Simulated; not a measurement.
## SnS2: clamped-ion elastic tensor

Level of theory: DFT PBE, scalar-relativistic, plane waves, PAW. Cutoff 420 eV, 12×12×2 k-points (Γ-centred), fixed occupations. No spin polarisation.

Relaxed structure:
```yaml
crystal:
  lattice:
    - [3.70248, 0.00000, 0.00000]
    - [-1.85124, 3.20644, 0.00000]
    - [0.00000, 0.00000, 13.97137]
  atoms:
    - { symbol: Sn, position: [0.33333, 0.66667, 0.62500] }
    - { symbol: Sn, position: [0.66667, 0.33333, 0.12500] }
    - { symbol: S, position: [0.66667, 0.33333, 0.73079] }
    - { symbol: S, position: [0.33333, 0.66667, 0.23079] }
    - { symbol: S, position: [0.00000, 0.00000, 0.01921] }
    - { symbol: S, position: [0.00000, 0.00000, 0.51921] }
```

The crystal is built of layers and no dispersion correction was added, so the binding between them is poorly described, and with it their spacing and whatever depends on it.

Question: Give the clamped-ion elastic constants (GPa, Voigt order xx yy zz yz xz xy, on the axes of the cell above).

Answer:
```
114.9  40.1  37.7   0.0   0.0   0.0
 40.1 114.9  37.7   0.0   0.0   0.0
 37.7  37.7  87.3   0.0   0.0   0.0
  0.0   0.0   0.0  35.0   0.0   0.0
  0.0   0.0   0.0   0.0  35.0   0.0
  0.0   0.0   0.0   0.0   0.0  37.4
```

Question: And the moduli of a polycrystal (Hill averages)?

Answer: B = 60 GPa, G = 35 GPa, E = 87 GPa, ν = 0.26.

This form isn't the usual stable structure of the compound.

Cost: 1 run of about 22 core-minutes, on Intel Xeon Processor @ 2.50GHz (Skylake/Cascade Lake) (shared hosts).